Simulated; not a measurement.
The system is Zn2SeS.

```
Se Zn S
1.0
     1.95375    1.12800    6.38365
    -1.95375    1.12800    6.38365
     0.00000   -2.25600    6.38365
Se Zn S
1 2 1
Direct
  0.62453 0.62453 0.62453
  0.49638 0.49638 0.49638
  0.00374 0.00374 0.00374
  0.12535 0.12535 0.12535
```

The cell comes from a database or a generator and needn't be the stable form of this composition.

| Property | Result |
| --- | --- |
| Program | unnamed code |
| Task | relaxation of cell and atoms |
| Functional | PBEsol |
| Dispersion | D3(BJ) |
| Potentials or basis | built-in PAW |
| Cutoff | 420 eV (not typed: the program's choice for these potentials) |
| k mesh | 8 × 8 × 8 |
| Occupations | fermi-dirac, width 0.05 eV |
| Spin | no spin polarisation |

At the start: volume 21.10 Å³/atom.

Question: Where does the relaxation end?

Answer: It ends after 5 steps and the volume is 20.14 Å³/atom (-4.6 %); space group R3m (No. 160, to 0.05 Å).

Step by step:
| step | energy change (eV) | largest force (eV/Å) | volume (Å³) |
| --- | --- | --- | --- |
| 1 | 0.0000 | 0.0186 | 84.41 |
| 2 | -0.0368 | 0.0539 | 81.77 |
| 3 | -0.0417 | 0.0104 | 80.47 |
| 4 | -0.0417 | 0.0028 | 80.57 |
| 5 | -0.0404 | 0.0026 | 80.57 |

Final structure:
```xyz
4
Lattice="1.9230 1.1102 6.2893 -1.9230 1.1102 6.2893 0.0000 -2.2205 6.2893" Properties=species:S:1:pos:R:3 pbc="T T T"
Se    0.0000    0.0000   11.7774
Zn    0.0000    0.0000    9.3613
Zn    0.0000    0.0000    0.0760
S     0.0000    0.0000    2.3701
```

Caveat: the plane-wave basis is chosen anew once the cell has moved, so the energies of steps on either side of that aren't comparable; the PAW data sets come from PBE, with cores solved anew for the run's functional, which leaves a small shift of forces and pressure.

Run time: the PBEsol+D3(BJ) cell relaxation behind this (4 atoms in its input) took 21 s of wall time on 2 threads of Intel Xeon 6975P-C (Granite Rapids), with a peak memory of 0.49 GiB. Launch command: `dft run input.yaml --threads 2 --pin off --max-ram 5632MiB --backend cpu --events-out ev --progress --plain --runs-dir out`. The host was shared, and the program was a development build.
